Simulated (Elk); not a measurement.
# TiClO (Pmmn) in Elk: a series of runs, part 2 of 2

Elk 11.2.3 (patched build). The steps go on from the part before.

### Step 4. Against experiment

Step 2. Against the measured gap of TiClO, 2 eV (optical; quoted in “Unusual quasi-one-dimensional electron dispersions in the spin-1/2 quantum magnet TiOCl”, 2005, arxiv:cond-mat/0506203), the calculated 0.00 eV is off by -2.00 eV. So large a miss can be the level of theory's own, or it may mean another phase, state or a wrong row. The value is that of PBEsol, without temperature or zero-point motion. Semilocal functionals fall short of measured gaps as a rule.

Step 3. A measured gap of TiClO is 2 eV (optical; quoted in “Unusual quasi-one-dimensional electron dispersions in the spin-1/2 quantum magnet TiOCl”, 2005, arxiv:cond-mat/0506203); the calculated 0.00 eV misses it by -2.00 eV. So large a miss can be the level of theory's own, or it may mean another phase, state or a wrong row. The value is that of LDA, without temperature or zero-point motion. Semilocal functionals fall short of measured gaps as a rule.

The LDA band structure behind this (6 atoms in its input) took 2.9 min of wall time on 8 threads of Intel Xeon Platinum 8488C (Sapphire Rapids). The command was `OMP_NUM_THREADS=8 elk`. The host was shared, so the time is rough.
